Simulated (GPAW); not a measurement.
Runs of GPAW 26.7.0 on CuO. Symmetry: Cccm, No. 66, orthorhombic system. The conventional cell has a = 3.982 Å, b = 4.307 Å, c = 5.156 Å, α = 90.00°, β = 90.00°, γ = 90.00°. Around Cu (site symmetry 2/m) lie 4 O at 1.95 Å. O (site symmetry 222) is surrounded by 4 Cu at 1.95 Å. Measurements of this composition are mostly on another form, of space group No. 15.

| task | level | potentials or basis | U | cell | k mesh | cutoff (eV) | maxiter | convergence | optimizer | fmax | max steps | gap on the mesh (eV) | pressure (GPa) | relaxed volume (Å³/atom) |
| --- | --- | --- | --- | --- | --- | --- | --- | --- | --- | --- | --- | --- | --- | --- |
| single point | LDA+U | the program's PAW data sets (release 1.2.1) made for this functional, pw | Cu d U = 5 eV | as given | 9 × 9 × 5 | 800 | 150 | - | - | - | - | none | -11.2 | - |
| single point | LDA+U | the program's PAW data sets (release 1.2.1) made for this functional, pw | Cu d U = 6 eV | as given | 7 × 7 × 4 | 650 | 120 | default | - | - | - | none | -13.2 | - |
| relaxation of cell and atoms | PBEsol+D3 | PAW data sets generated in the run's folder for this functional, pw | - | relaxed | 6 × 6 × 4 | 800 | 150 | density=1e-05 forces=0.0001 | BFGS | 0.02 eV/Å | 60 | none | 0.1 | 10.64 |
| single point | LDA+U | the program's PAW data sets (release 1.2.1) made for this functional, pw | Cu d U = 6 eV | as given | 9 × 9 × 5 | 800 | 150 | - | - | - | - | none | -11.2 | - |
| relaxation of cell and atoms | PBEsol | PAW data sets generated in the run's folder for this functional, pw | - | relaxed | 6 × 6 × 4 | 800 | 150 | density=1e-05 forces=0.0001 | BFGS | 0.02 eV/Å | 60 | none | 0.0 | (a) |

Alike in all rows: no spin polarisation; smearing fermi-dirac 0.05 eV.

Task: Fill in the values left out.

Result: (a) 10.81.

Caveats: the run has no spin polarisation; U without spin polarisation on a metal has little footing (some runs); the real-space grid changes only in steps as the cell moves (some runs); semilocal functionals often make such compounds metallic where correlation or magnetic order opens a gap, which also shifts bond lengths (some runs); the cutoff is short for stress and forces, so pressures can be off by a GPa or more (some runs); pairwise dispersion overbinds metals, which lowers pressure and volume (some runs).

A k mesh can miss the band edges.

A gap of «none» marks a metal or a gap under the smearing width.

Not every run made on this cell is shown here.

Wall time of the runs with 4 atoms in the input: LDA+U single point (3 runs), 71 s to 2.5 min each on one thread of Arm Neoverse V2; PBEsol cell relaxation, 9.6 min on one thread of Intel Xeon 6975P-C (Granite Rapids); PBEsol+D3 cell relaxation, 9.6 min on one thread of Intel Xeon 6975P-C (Granite Rapids). Each time covers all that its run computed. The hosts were shared with other jobs, which can slow a run.
